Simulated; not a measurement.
# TaAl3: relaxing cell and atoms

Aim: in TaAl3, a database structure at a slightly changed volume, relax cell and atoms, then read levels, charges and fields where it ends.

Computed, not measured: unnamed code, DFT, PBE, no spin polarisation, plane waves, PAW.

**1. The structure**

The structure is tetragonal, space group I4/mmm (No. 139). The conventional cell has a = 3.857 Å, b = 3.857 Å, c = 8.576 Å, α = 90.00°, β = 90.00°, γ = 90.00°. Ta (site symmetry 4/mmm) has 12 Al at 2.73 to 2.88 Å as nearest neighbours. Around Al (site symmetry 4/mmm) lie 4 Ta at 2.73 Å and 8 Al at 2.88 Å. Around Al (site symmetry -4m2) lie 8 Al at 2.73 to 2.88 Å and 4 Ta at 2.88 Å.

In its conventional cell, by symmetry (the run takes the cell typed in the input):

```cif
data_structure
_symmetry_space_group_name_H-M 'I4/mmm'
_symmetry_Int_Tables_number 139
_cell_length_a 3.8572
_cell_length_b 3.8572
_cell_length_c 8.5757
_cell_angle_alpha 90.000
_cell_angle_beta 90.000
_cell_angle_gamma 90.000
_cell_volume 127.59
loop_
_atom_site_label
_atom_site_type_symbol
_atom_site_symmetry_multiplicity
_atom_site_Wyckoff_symbol
_atom_site_fract_x
_atom_site_fract_y
_atom_site_fract_z
_atom_site_occupancy
Ta1 Ta 2 b 0.50000 0.50000 0.00000 1
Al1 Al 2 a 0.00000 0.00000 0.00000 1
Al2 Al 4 d 0.50000 0.00000 0.75000 1
```

It starts from an earlier solution of the starting cell (checkpoint.read).

**2. Relaxing**

input.yaml reads:

```yaml
crystal:
  lattice:
    - [0.0, 3.85718, 0.0]
    - [3.85718, 0.0, 0.0]
    - [1.92859, 1.92859, -4.287864]
  atoms:
    - { symbol: Ta, position: [0.5, 0.5, 0.0] }
    - { symbol: Al, position: [0.0, 0.0, 0.0] }
    - { symbol: Al, position: [0.75, 0.25, 0.5] }
    - { symbol: Al, position: [0.25, 0.75, 0.5] }
  symmetry: { tolerance: 0.0003 }
kpoints:
  mp_grid: { grid: [8, 8, 8], shift: [0, 0, 0] }
magnetization:
  spin_polarized: false
scf:
  occupations: { method: fermi_dirac }
  lower_state_search: "off"
hamiltonian:
  pseudopotentials: { kind: paw }
  xc: pbe
basis:
  ecutwfc: 420
  fft_grid_basis: typed
relax:
  max_steps: 60
  cell: { p_target: 0.0 }
output:
  forces: true
  stress: true
  eigenvalues: true
  bader: true
  populations: true
  elf: true
  write_potential: true
  volumetric_format: npy
  dos:
    e_range: [-12, 8]
    de: 0.05
    projected: { site_lists: { Al: [Al], Ta: [Ta] } }
  write_density: true
checkpoint:
  read: saved_state
```

Run with:

```bash
$ dft run input.yaml --threads 2 --pin off --max-ram 3584MiB --backend cpu --events-out ev --progress --plain --runs-dir out
```

Output:

```text
Warning: checkpoint.read: basis.xc_grid differs: saved 1, current 2 (points along each axis for each point of the dense box; where the key is left out runs that use forces, runs that use the stress, dielectric runs by a finite field, finite-displacement phonons, runs of phonons.displacement_patterns under a GGA or a meta-GGA, phonons by method: dfpt, dielectric runs by the response, runs on support functions, runs on PAW files under a meta-GGA or a hybrid on one, runs at kind: all_electron or under a hybrid on a GGA, runs under a text's formulas of a gradient, and runs on PAW files that evaluate rPW86 or Becke's exchange or LYP's correlation can take a finer level, which can go by the root key accuracy; a number is taken as typed: the saved number, typed, holds this deck to the state's level, where the deck is accepted there); the SCF iterates at this deck's level from the saved density; a trajectory continued from that state goes on on another energy surface; basis.xc_grid: 1, typed and accepted, keeps it on the saved one
Warning: RAYON_NUM_THREADS=2 ignored (pool sized by the plan → 2); use --threads N
Engine: dft, aarch64-unknown-linux-gnu
Pseudopotentials: kind: paw
Pseudopotential: Ta, paw, valence charge 13, recommended cutoff 420 eV (normal), Ta.paw
Pseudopotential: Al, paw, valence charge 3, recommended cutoff 420 eV (normal), Al.paw
Functional definition: PBE
  parameter kappa = 0.804
  parameter beta = 0.06672455060314922
  exchange = pbe_x(kappa = kappa, mu = beta*pi^2/3)
  correlation = pbe_c(beta = beta)
Crystal: 4 atoms, lattice volume = 63.794 Å³
Basis set: ecut = 420 eV, 1291 PW (Γ), exchange–correlation on 54×54×72 points (8 copies of the dense FFT grid, shifted against one another)
Bands: 15, of which v1, the nominal top of the filled ones, is band 11 counted from 1 (10 counted from 0)
Symmetry: 16 space group operations
Space group: I4/mmm (ITA 139), of the structure as read, at distance tolerance 1.2e-3 Å
k-points: 59 of 512
Non-local potential: Ta, projectors of the file, l = 0: 3, l = 1: 2, l = 2: 2, l = 3: 1
Non-local potential: Al, projectors of the file, l = 0: 2, l = 1: 2, l = 2: 1
PAW form: soft (Blöchl's): semilocal exchange-correlation on the pseudo side does not see the compensation charge
PAW one-centre angular grid: Ta, 590 points (default); XC on 64 Gauss nodes
PAW one-centre angular grid: Al, 110 points (default); XC on 64 Gauss nodes
Initial density: read from a saved state, or passed on in memory by an earlier SCF of this step, an earlier step, the calling program or the single point that the run made first
Initial wavefunctions: pseudopotential atomic-orbital guess
Functional: x = pbe(κ = 0.804, μ = 0.2195149727645171), c = pbe(β = 0.06672455060314922)
iter 1 solved again at ethr=8.98e-6 eV; its pass at ethr=3.10e-3 eV (dr2=1.98e-3 eV) is discarded
SCF iter   1: F=—  HF=-11546.032507 eV  |F-HF|=—  |Δ(HF+E_count)|=         —  Δρ=1.44e-3  dr2=1.79e-3  ethr=8.98e-6  ⟨swp⟩=1.6  Hψ=6663  notcnv=0
preconditioner: auto → Kerker (q_TF=auto, 2.285 Å⁻¹)  [metal: Δε(μ)=0.127 eV  Ē_g=6.048 eV  σ=0.100 eV  W_gap=0.29  n_scr=10 (ndim 8)  ℏωp=17.4 eV  f_vac=0.000  D(μ)=0.63/eV (n_scr^D=0)]
SCF iter   2: F=—  HF=-11546.032317 eV  |F-HF|=—  |Δ(HF+E_count)|=   1.90e-4  Δρ=6.66e-4  dr2=2.82e-4  ethr=8.15e-6  ⟨swp⟩=2.2  Hψ=1077  notcnv=0
SCF iter   3: F=—  HF=-11546.032305 eV  |F-HF|=—  |Δ(HF+E_count)|=   1.19e-5  Δρ=1.86e-4  dr2=2.69e-5  ethr=1.28e-6  ⟨swp⟩=2.6  Hψ=1237  notcnv=0
SCF iter   4: F=—  HF=-11546.032277 eV  |F-HF|=—  |Δ(HF+E_count)|=   2.76e-5  Δρ=2.55e-5  dr2=5.81e-7  ethr=1.22e-7  ⟨swp⟩=2.0  Hψ=1227  notcnv=0
SCF iter   5: F=-11546.032277 eV  HF=-11546.032277 eV  |F-HF|=4.83e-9  |Δ(HF+E_count)|=   1.08e-7  Δρ=3.96e-6  dr2=9.06e-9  ethr=4.55e-10  ⟨swp⟩=9.0  Hψ=6330  notcnv=0
SCF 1 converged in 5 iterations: F = -11546.032277 eV  dr2 = 9.06e-9
relax step   1: F+E_penalty+E_count = -11546.03227722 eV  Δ(F+E_penalty+E_count) = +0.000e0 eV  max|allowed force component| = 1.908e-17 eV/Å  Δτ_max = 0.0000 Å  P = +0.027 GPa  Ω = 63.794 Å³  (5 SCF iters, dr2 threshold 1.00e-7 eV, accepted)
Crystal: 4 atoms, lattice volume = 63.795 Å³
Initial density: handed on by an earlier stage of this run
Initial wavefunctions: those handed on with the density
iter 1 solved again at ethr=6.76e-8 eV; its pass at ethr=3.10e-3 eV (dr2=1.49e-5 eV) is discarded
SCF iter   1: F=—  HF=-11546.032312 eV  |F-HF|=—  |Δ(HF+E_count)|=         —  Δρ=1.47e-4  dr2=2.22e-5  ethr=6.76e-8  ⟨swp⟩=2.1  Hψ=5597  notcnv=0
preconditioner: auto → Kerker (q_TF=auto, 2.285 Å⁻¹)  [metal: Δε(μ)=0.125 eV  Ē_g=6.049 eV  σ=0.100 eV  W_gap=0.29  n_scr=10 (ndim 8)  ℏωp=17.4 eV  f_vac=0.000  D(μ)=0.65/eV (n_scr^D=0)]
SCF iter   2: F=—  HF=-11546.032284 eV  |F-HF|=—  |Δ(HF+E_count)|=   2.77e-5  Δρ=8.22e-5  dr2=7.21e-6  ethr=6.76e-8  ⟨swp⟩=2.1  Hψ=1238  notcnv=0
SCF iter   3: F=—  HF=-11546.032282 eV  |F-HF|=—  |Δ(HF+E_count)|=   2.29e-6  Δρ=9.91e-6  dr2=1.57e-7  ethr=3.28e-8  ⟨swp⟩=2.2  Hψ=1258  notcnv=0
SCF iter   4: F=-11546.032282 eV  HF=-11546.032282 eV  |F-HF|=6.43e-9  |Δ(HF+E_count)|=   4.54e-8  Δρ=3.27e-6  dr2=9.27e-9  ethr=2.01e-10  ⟨swp⟩=8.1  Hψ=5195  notcnv=0
SCF 2 converged in 4 iterations: F = -11546.032282 eV  dr2 = 9.27e-9
relax step   2: F+E_penalty+E_count = -11546.03228214 eV  Δ(F+E_penalty+E_count) = -4.925e-6 eV  max|allowed force component| = 1.388e-17 eV/Å  Δτ_max = 0.0000 Å  P = +0.019 GPa  Ω = 63.795 Å³  energy of the carried Pulay correction = +4.579e-7 eV  (4 SCF iters, dr2 threshold 4.42e-8 eV, accepted)
Crystal: 4 atoms, lattice volume = 63.804 Å³
iter 1 solved again at ethr=1.40e-8 eV; its pass at ethr=3.10e-3 eV (dr2=3.09e-6 eV) is discarded
SCF iter   1: F=—  HF=-11546.032333 eV  |F-HF|=—  |Δ(HF+E_count)|=         —  Δρ=7.24e-5  dr2=4.78e-6  ethr=1.40e-8  ⟨swp⟩=2.1  Hψ=5601  notcnv=0
preconditioner: auto → Kerker (q_TF=auto, 2.285 Å⁻¹)  [metal: Δε(μ)=0.124 eV  Ē_g=6.049 eV  σ=0.100 eV  W_gap=0.29  n_scr=10 (ndim 8)  ℏωp=17.4 eV  f_vac=0.000  D(μ)=0.65/eV (n_scr^D=0)]
SCF iter   2: F=—  HF=-11546.032309 eV  |F-HF|=—  |Δ(HF+E_count)|=   2.41e-5  Δρ=4.07e-5  dr2=1.63e-6  ethr=1.40e-8  ⟨swp⟩=2.2  Hψ=1247  notcnv=0
SCF iter   3: F=-11546.032308 eV  HF=-11546.032308 eV  |F-HF|=2.69e-8  |Δ(HF+E_count)|=   5.16e-7  Δρ=4.81e-6  dr2=3.26e-8  ethr=3.19e-10  ⟨swp⟩=6.6  Hψ=5568  notcnv=0
SCF 3 converged in 3 iterations: F = -11546.032308 eV  dr2 = 3.26e-8
relax step   3: F+E_penalty+E_count = -11546.03230846 eV  Δ(F+E_penalty+E_count) = -2.631e-5 eV  max|allowed force component| = 1.735e-17 eV/Å  Δτ_max = 0.0000 Å  P = +0.004 GPa  Ω = 63.804 Å³  energy of the carried Pulay correction = -3.521e-6 eV  (3 SCF iters, dr2 threshold 7.02e-8 eV, accepted)
Initial wavefunctions: pseudopotential atomic-orbital guess (no wavefunctions were taken with the density)
iter 1 solved again at ethr=3.47e-8 eV; its pass at ethr=3.10e-3 eV (dr2=7.63e-6 eV) is discarded
SCF iter   1: F=—  HF=-11546.032332 eV  |F-HF|=—  |Δ(HF+E_count)|=         —  Δρ=3.86e-5  dr2=5.15e-8  ethr=3.47e-8  ⟨swp⟩=3.0  Hψ=7780  notcnv=0
SCF iter   2: F=—  HF=-11546.032311 eV  |F-HF|=—  |Δ(HF+E_count)|=   2.04e-5  Δρ=1.95e-5  dr2=1.70e-8  ethr=2.34e-10  ⟨swp⟩=2.0  Hψ=1342  notcnv=0
SCF iter   3: F=—  HF=-11546.032312 eV  |F-HF|=—  |Δ(HF+E_count)|=   4.40e-7  Δρ=2.78e-6  dr2=1.89e-9  ethr=7.74e-11  ⟨swp⟩=2.2  Hψ=1260  notcnv=0
SCF iter   4: F=—  HF=-11546.032312 eV  |F-HF|=—  |Δ(HF+E_count)|=   6.37e-9  Δρ=9.37e-7  dr2=6.06e-11  ethr=8.57e-12  ⟨swp⟩=2.0  Hψ=1232  notcnv=0
SCF iter   5: F=-11546.032312 eV  HF=-11546.032312 eV  |F-HF|=3.64e-12  |Δ(HF+E_count)|=  9.68e-10  Δρ=5.50e-8  dr2=3.06e-12  ethr=1.00e-12  ⟨swp⟩=5.4  Hψ=3651  notcnv=0
SCF 4 converged in 5 iterations: F = -11546.032312 eV  dr2 = 3.06e-12
relax step   4: F+E_penalty+E_count = -11546.03231160 eV  Δ(F+E_penalty+E_count) = -3.145e-6 eV  max|allowed force component| = 1.388e-17 eV/Å  Δτ_max = 0.0000 Å  P = +0.004 GPa  Ω = 63.804 Å³  stress off target by 4.64e-3 GPa  SCF on the basis re-selected at this cell (its energy is not comparable with the rows above)  (5 SCF iters)
basis re-selected at this cell: Δ(F+E_penalty+E_count) = -3.145e-6 eV, ΔP = +0.000 GPa vs the last step (what re-selecting the basis moved, of the pressure what is left beyond the Pulay correction that the steps carried, after the strain that the cell walked since its last selection, with what the two solves' SCF thresholds leave and, on support functions, any second-order correction that the steps lacked; it is no measure of the basis error at this ecutwfc). This SCF's stress stands 4.64e-3 GPa from its target on what of the cell is left free (relax.cell.stress_tol is 5.00e-2 GPa) and its largest allowed force component is 1.39e-17 eV/Å (relax.f_tol is 1.00e-2 eV/Å): within both
SCF converged after 5 iterations
Free energy (F): -11546.032312 eV
Harris-Foulkes:  -11546.032312 eV  (|F-HF|=3.64e-12)
Internal energy: -11546.009546 eV  (E = F + TS)
E sigma→0 (E₀):  -11546.020929 eV
Entropy (-TS):   -0.022766 eV (-5.691 meV/atom)
Fermi energy:    11.680760 eV
--- Per-component energies (eV) ---
  E_band       = -140.444702
  E_kinetic    = 438.098486
  E_local      = -966.472466  (includes V_loc(G=0)·N_el)
  E_nonlocal   = 46.189721
  E_hartree    = 379.932375
  E_xc         = -339.239695
  E_vxc        = -293.009780  (∫ρ·V_xc dr)
  E_paw        = -9799.602486  (= ΣΔE_a)
  E_vpaw       = -125.115535  (= ΣTr[D̂ρ^β])
  E_aug_tail   = 0.000149  (compensation charges beyond the density's cutoff)
  E_ewald      = -1304.915630
  E_smearing   = -0.022766  (= −TS)
  E_closure    = -0.000000  (closes the sum)
  Σ components = -11546.032312   (vs F -11546.032312, Δ=0.00e0)
--- Forces (eV/Å), atoms counted from 1 ---
  atom   1  Ta    -0.00000000     0.00000000    -0.00000000
  atom   2  Al    -0.00000000     0.00000000     0.00000000
  atom   3  Al    -0.00000000     0.00000000     0.00000000
  atom   4  Al     0.00000000     0.00000000    -0.00000000
  max |Σ_I F_I| component: 2.90e-29 eV/Å
--- Stress (GPa, compression-positive) ---
        0.004635      -0.000000       0.000000
       -0.000000       0.004635       0.000000
        0.000000       0.000000       0.003908
  P = ⅓ Tr σ = 0.0044 GPa (0.044 kbar)
--- Band table (eV; the first three rows and the last of 59) ---
  k-point 0: bands = ["-56.0431", "-22.6587", "-22.6587", "-22.4768", "0.7843", "7.6493", "8.6598", "8.8249", "9.4199", "9.4199", "11.7895", "12.8927", "12.8927", "13.2814", "13.5904"]
  k-point 1: bands = ["-56.0431", "-22.6588", "-22.6588", "-22.4775", "0.9264", "6.6204", "8.7226", "9.5020", "9.5020", "9.6810", "11.8169", "12.7560", "12.7560", "12.9772", "13.5920"]
  k-point 2: bands = ["-56.0431", "-22.6589", "-22.6589", "-22.4792", "1.3466", "5.2900", "8.5060", "9.7351", "9.7351", "10.5874", "11.8850", "12.3692", "12.3692", "12.7064", "14.4241"]
  k-point 58: bands = ["-56.0416", "-22.6982", "-22.6982", "-22.4704", "5.0175", "6.2233", "6.2233", "6.6089", "9.0061", "9.0061", "9.9510", "11.4321", "13.0541", "13.7012", "15.1261"]
--- Relaxed structure (3 steps of the walk, 3 accepted, 1 SCFs on fresh bases) ---
  F+E_penalty+E_count = -11546.03231160 eV   max|allowed force component| = 1.388e-17 eV/Å   (the final SCF, on the basis selected at the relaxed cell)
  cell:  # Å, volume = 63.8035 Å³
    - [0.0, 3.858741169257306, 0.0]
    - [3.858741169257306, 0.0, 0.0]
    - [1.929370584628653, 1.929370584628653, -4.285026390635321]
  atoms:
    - { symbol: Ta, position: [0.49999999999999994, 0.49999999999999994, 5.614479448238202e-36] }
    - { symbol: Al, position: [-1.1486658136383696e-35, -6.074211823117572e-36, 5.614479448238202e-36] }
    - { symbol: Al, position: [0.7499999999999998, 0.2499999999999999, 0.5000000000000001] }
    - { symbol: Al, position: [0.2499999999999999, 0.7499999999999998, 0.5000000000000001] }
--- Löwdin populations: 4 sites ---
  site symbol       q [e]
     0     Ta     12.9274
     1     Al      2.9281
     2     Al      2.9971
     3     Al      2.9971
  spilling = 0.006829 (of n_electrons = 22.000000)
--- Bader charges: 4 sites ---
  site symbol  charge [e]  shift [e]
     0     Ta     -0.9423     0.0072
     1     Al      0.3459     0.0074
     2     Al      0.2982     0.0001
     3     Al      0.2982     0.0001
  estimated error of the sums over rays = 1.0e-3 e
```

Run time: 33 s. Hardware: 2 threads of Arm Neoverse V2, shared host; peak memory 0.37 GiB.

Step by step:

```tsv
step	energy from step 1 (eV/cell)	largest force component (eV/Å)	pressure (GPa)	volume (Å³)
1	0.0000	0.0000	0.03	63.79
2	0.0000	0.0000	0.02	63.80
3	0.0000	0.0000	0.00	63.80
4	0.0000	0.0000	0.00	63.80
```

Step 1 is the start. Step 4 repeats the geometry before on a plane-wave basis chosen anew for that cell, so the energy can jump there without any move; the table keeps such jumps.

| input's cell | before | after | change |
| --- | --- | --- | --- |
| a (Å) | 3.857 | 3.859 | +0.0 % |
| b (Å) | 3.857 | 3.859 | +0.0 % |
| c (Å) | 5.082 | 5.080 | -0.0 % |
| α (°) | 67.70 | 67.68 | -0.02° |
| β (°) | 67.70 | 67.68 | -0.02° |
| volume (Å³/atom) | 15.95 | 15.95 | +0.0 % |

**3. Density of states**

States per cell by energy window, from dos.tsv and pdos.tsv (tetrahedra; eV from the Fermi level):

```tsv
from	to	total	Al s	Al p	Ta d
-8.0	-7.0	0.86	0.28	0.43	0.09
-7.0	-6.0	1.07	0.31	0.54	0.17
-6.0	-5.0	1.27	0.35	0.59	0.25
-5.0	-4.0	1.27	0.27	0.60	0.33
-4.0	-3.0	1.65	0.26	0.82	0.49
-3.0	-2.0	2.73	0.21	1.36	1.07
-2.0	-1.0	2.65	0.13	1.09	1.35
-1.0	0.0	1.09	0.03	0.26	0.77
0.0	1.0	1.42	0.14	0.44	0.63
```

The bands computed are complete only to about 1.9 eV above the Fermi level.

**4. How the electrons are shared**

Gathered by element (positive charge: electrons given up): Löwdin charges also hold the electrons that the projection spills.

```tsv
element	atoms	Bader charge (e)	Bader volume (Å³)	Löwdin charge (e)
Ta	1	-0.94	23.3	+0.07
Al	3	+0.30 to +0.35	13.2 to 13.7	0.00 to +0.07
```

The Löwdin projection spills 0.7 % of the electrons and depends on the orbitals chosen; where it disagrees with Bader's partition, neither is an observable.

**5. Maps of the fields**

Maps in the plane spanned by a and b at height 0.000 along c (axes of the input's cell), one cell: a runs left to right (12 points from zero), b bottom to top (12 points), 90° apart. Near the nuclei they are pseudo-fields.

Valence density. Ten steps from '0' (0.07 e/Å³) to '9' (4.42 e/Å³), finer at the low end (step k begins (100^(k/10) - 1)/99 of the way up):
```
013332223331
233333333333
333345554333
333468986433
223589998532
223599999532
223589998532
333468986433
333345554333
233333333333
013332223331
002332223320
```

ELF. Values, 12 rows by 12 columns:
```
0.04 0.03 0.35 0.65 0.55 0.37 0.29 0.37 0.55 0.65 0.35 0.03
0.21 0.35 0.60 0.59 0.36 0.16 0.10 0.16 0.36 0.59 0.60 0.35
0.65 0.65 0.59 0.39 0.21 0.20 0.22 0.20 0.21 0.39 0.59 0.65
0.61 0.55 0.36 0.21 0.46 0.69 0.69 0.69 0.46 0.21 0.36 0.55
0.47 0.37 0.16 0.20 0.69 0.66 0.39 0.66 0.69 0.20 0.16 0.37
0.41 0.29 0.10 0.22 0.69 0.39 0.02 0.39 0.69 0.22 0.10 0.29
0.47 0.37 0.16 0.20 0.69 0.66 0.39 0.66 0.69 0.20 0.16 0.37
0.61 0.55 0.36 0.21 0.46 0.69 0.69 0.69 0.46 0.21 0.36 0.55
0.65 0.65 0.59 0.39 0.21 0.20 0.22 0.20 0.21 0.39 0.59 0.65
0.21 0.35 0.60 0.59 0.36 0.16 0.10 0.16 0.36 0.59 0.60 0.35
0.04 0.03 0.35 0.65 0.55 0.37 0.29 0.37 0.55 0.65 0.35 0.03
0.07 0.04 0.21 0.65 0.61 0.47 0.41 0.47 0.61 0.65 0.21 0.04
```

Atoms within 0.2 Å of the plane, in fractions of a and b: Ta at (0.50, 0.50), Al at (1.00, 1.00).

Along short contacts, where the density is least:

```tsv
contact	length (Å)	minimum at (fraction)	density (e/Å³)	ELF
Ta1–Al2	2.728	none clear	–	–
Al3–Al4	2.728	none clear	–	–
```

```
fraction  Ta1–Al2  Al3–Al4
     0.2     3.93    0.113
     0.3      1.6    0.206
     0.4    0.463    0.235
     0.5    0.295     0.23
     0.6    0.277    0.235
     0.7    0.239    0.206
     0.8     0.13    0.113
```

(Smooth valence density in e/Å³ at fractions of each contact.)

**6. Outcome**

| quantity | value |
| --- | --- |
| moves | 2 |
| energy gained | 0.0 meV/atom |
| largest move | 0.00 Å |
| space group (0.01 Å), before / after | I4/mmm / I4/mmm |
| cell | a = 3.859 Å, b = 3.859 Å, c = 5.080 Å, α = 67.68°, β = 67.68°, γ = 90.00° |
| volume | 15.95 Å³/atom (+0.0 %) |
| pressure at the end | 0.00 GPa |
| formation energy (elements from separate runs) | -0.32 eV/atom |
| character | metal |
| density of states, mean within 0.25 eV of the Fermi level | 0.46 per eV per cell |
| Bader charges | Ta -0.94, Al +0.30 to +0.35 e |

In words: The volume kept its value, and the atoms end where they began within the cell. The run held to 16 symmetry operations, so a lower structure without them is not ruled out. Bands cross the Fermi level: a metal; within 0.25 eV of the Fermi level the density of states averages 0.46 per eV per cell, mostly Ta d (65 %) and Al p (24 %). Set against separate runs on the elements (Ta bcc, Al fcc), it forms at -0.32 eV per atom, which says nothing yet of rival compounds. By Bader's partition Al gives up most (+0.31 e) and Ta takes most (-0.94 e), against the order of Pauling's electronegativities.
